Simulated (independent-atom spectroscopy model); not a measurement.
## TaTe₄: ion backscattering

Material: TaTe₄, density 7.947 g/cm³ (from a cell in the Crystallography Open Database). Simulated ion backscattering from a thin film (Rutherford cross sections with L'Ecuyer screening, mean atomic weights, no energy loss or resonances); ideal resolution, and atoms about as light as the ion give no peak.

Conditions: 2 MeV ⁴He ions, scattering angle 160°.

```tsv
energy (keV)	assignment	relative intensity	kinematic factor	cross section (b/sr)
1771	Te	100.0	0.8854	3.68
1836	Ta	49.0	0.9178	7.22
```

Question: How do the shares of the listed intensity compare with the atomic fractions?

Answer: Te: 67.1 % of the intensity, 80.0 % of the atoms; Ta: 32.9 % of the intensity, 20.0 % of the atoms. The Rutherford cross section grows roughly as Z².
